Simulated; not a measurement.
Crystal: NbRh.

```
Rh Nb
1.0
     2.84200    0.00000    0.00000
     0.00000    2.84200    0.00000
     0.00000    0.00000    3.80900
Rh Nb
1 1
Direct
  0.50000 0.50000 0.50000
  0.00000 0.00000 0.00000
```

Program: an electronic-structure code. Alike in all runs: potentials or basis built-in PAW; no spin polarisation; cell as given; k mesh 5 × 5 × 4; smearing fermi-dirac 0.05 eV; the mesh is coarse, so values aren't converged.

Order these runs on this cell by their pressure, lowest first.
A. level r2SCANh; cutoff (eV) 500
B. level HSEsol; cutoff (eV) 420; points for each segment of the path 4
C. level r2SCAN0; cutoff (eV) 500
D. level HF; cutoff (eV) 420
E. level r2SCAN50; cutoff (eV) 500

E (-5.6 GPa), B (-4.1 GPa), C (-0.6 GPa), A (2.6 GPa), D (10.1 GPa).

Caveats: all runs use coarse meshes; the PAW data sets come from PBE, with cores solved anew for the run's functional, which leaves a small shift of forces and pressure; the thresholds are loose for stress.

Cost: 5 timed runs behind this (inputs of 2 atoms) took 28 to 62 s of wall time each (median 33 s), on 2 threads of AMD EPYC 7R13 (Zen 3) or Intel Xeon at 2.7 GHz, plus one NVIDIA H100 GPU for 3 of the runs. The hosts were shared, and the program was a development build.
